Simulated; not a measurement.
Computed with DFT PBE, scalar-relativistic, plane waves, PAW. Settings: cutoff 420 eV, Γ-centred meshes spaced at most about 0.3 Å⁻¹, and about 0.25 Å⁻¹ or finer for metals (2π included), Gaussian smearing. Spin is collinear in cells that carry moments; the others ran without spin or lost their moments.

Temperature and zero-point effects are left out.

Compare these two cells of Sc2Al, each relaxed at this level.

A. (no moments)

Space group I4/mmm (No. 139). a = 3.169 Å, b = 3.169 Å, c = 12.729 Å, α = 90.00°, β = 90.00°, γ = 90.00°
```json
{"atom": "Sc", "site": "4e", "symmetry": "4mm", "x": "0.5000", "y": "0.5000", "z": "0.1544"}
{"atom": "Al", "site": "2a", "symmetry": "4/mmm", "x": "0.0000", "y": "0.0000", "z": "0.0000"}
```

B. (parallel moments up to 0.2 μB)

Space group P-6m2 (No. 187). a = 3.226 Å, b = 3.226 Å, c = 14.752 Å, α = 90.00°, β = 90.00°, γ = 120.00°
```csv
atom,site,symmetry,x,y,z
Sc,2i,3m.,0.6667,0.3333,0.8200
Sc,1f,-6m2,0.6667,0.3333,0.5000
Sc,1a,-6m2,0.0000,0.0000,0.0000
Al,2g,3m.,0.0000,0.0000,0.3404
```

Question: Which would you expect to be lower, and how large is the difference?

Answer: A is lower, by 188 meV/atom. A has Sc and Al ordered on fcc sites, space group I4/mmm (No. 139), 21.3 Å³/atom and no gap on its mesh; B has Sc and Al ordered on hcp sites, space group P-6m2 (No. 187), 22.2 Å³/atom and no gap. Their magnetic states differ too. The denser one is the lower, and pressure would at first widen the difference. In A, Sc has 4 Al at 2.98 Å and 8 Sc at 3.17–3.31 Å; around Al lie 8 Sc at 2.98 Å and 4 Al at 3.17 Å. In B, around Sc on a site of symmetry 3m lie 3 Al at 3.01 Å and 9 Sc at 3.23–3.24 Å; around Sc on a site of symmetry -6m2 lie 6 Al at 3.00 Å and 6 Sc at 3.23 Å; around Al lie 6 Sc at 3.00–3.01 Å and 6 Al at 3.23 Å; 1 more site not described. Both come from invented guesses. Shaken at random and relaxed again, A came back. The lowest form computed isn't among them: it has the Ni2In type, space group P6_3/mmc (No. 194), 21.3 Å³/atom, is reached from a Materials Project cell and lies 43 meV/atom below the best shown. Checks on A: no imaginary mode at Γ (other wave vectors untested).

Another magnetic order may lie lower. Cells without such a test can be saddle points. Some candidate types were left out of the draw beforehand, so a known form may be missing.
